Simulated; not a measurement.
Zr2CN, 4 atoms in the cell. It takes space group R-3m (No. 166, trigonal). The conventional cell has a = 3.290 Å, b = 3.290 Å, c = 16.118 Å, α = 90.00°, β = 90.00°, γ = 120.00°. Zr (site symmetry 3m) has 3 C at 2.32 Å and 3 N at 2.34 Å as nearest neighbours. Around N (site symmetry -3m) lie 6 Zr at 2.34 Å. Around C (site symmetry -3m) lie 6 Zr at 2.32 Å. The cell comes from a database or a generator and needn't be the stable form of this composition.

| Quantity | Value |
| --- | --- |
| Program | unnamed code |
| Task | elastic constants |
| Functional | PBEsol |
| Potentials or basis | built-in PAW |
| Cutoff | 420 eV (not typed: the program's choice for these potentials) |
| k mesh | 8 × 8 × 8 |
| Occupations | fermi-dirac, width 0.05 eV |
| Spin | no spin polarisation |
| Atoms under strain | relaxed |

Potentials or basis: built-in PAW.

Run with:

```console
$ dft run input.yaml --threads 2 --pin off --max-ram 5632MiB --backend cpu --events-out ev --progress --plain --runs-dir out
```

Hardware: 2 threads of Intel(R) Xeon(R) 6975P-C (Granite Rapids), on a shared host.

**Question.** How long does it take, and how much memory?

**Answer.** It took 51 s on 2 threads of Intel(R) Xeon(R) 6975P-C (Granite Rapids) (shared host), peak memory 0.54 GiB. Counts: scf iterations 232, plane waves 1007, k points 65, bands 21, ion steps 23.
